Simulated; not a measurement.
## MoPt: the effect of functional

Crystal: MoPt.

```
Pt Mo
1.0
     2.85860    0.00000    0.00000
    -1.42930    2.47562    0.00000
     0.00000    0.00000    4.58666
Pt Mo
1 1
Cartesian
  0.0000 1.6504 2.2933
  1.4293 0.8252 0.0000
```

The cell comes from a database or a generator and needn't be the stable form of this composition.

The cell isn't the ideal one: volume scaled by 1.04.

Alike in all runs:

| Item | Value |
| --- | --- |
| Program | unnamed code |
| Task | single point |
| Potentials or basis | built-in PAW |
| k mesh | 11 × 11 × 6 |
| Occupations | fermi-dirac, width 0.05 eV |
| Spin | no spin polarisation |

Problem. One run gave: pressure -24.0 GPa. Which functional did it use?
A. LDA
B. PBEsol
C. r2SCAN

Solution. A.

| functional | cutoff | pressure (GPa) |
| --- | --- | --- |
| LDA | 420 eV (not typed: the program's choice for these potentials) | -24.0 |
| PBEsol | 420 eV (not typed: the program's choice for these potentials) | -19.5 |
| r2SCAN | 500 eV (not typed: the program's choice for these potentials) | -15.6 |

Caveats: the PAW data sets come from PBE, with cores solved anew for the run's functional, which leaves a small shift of forces and pressure.

Runs at the PBE level aren't shown here.

Wall time of the runs with 2 atoms in the input: PBEsol single point, 1.5 s; LDA single point, 2.4 s; r2SCAN single point, 5.8 s. They ran on 2 threads of Intel Xeon at 2.7 GHz. Each time covers all that its run computed. The hosts were shared with other jobs. The program was a development build.
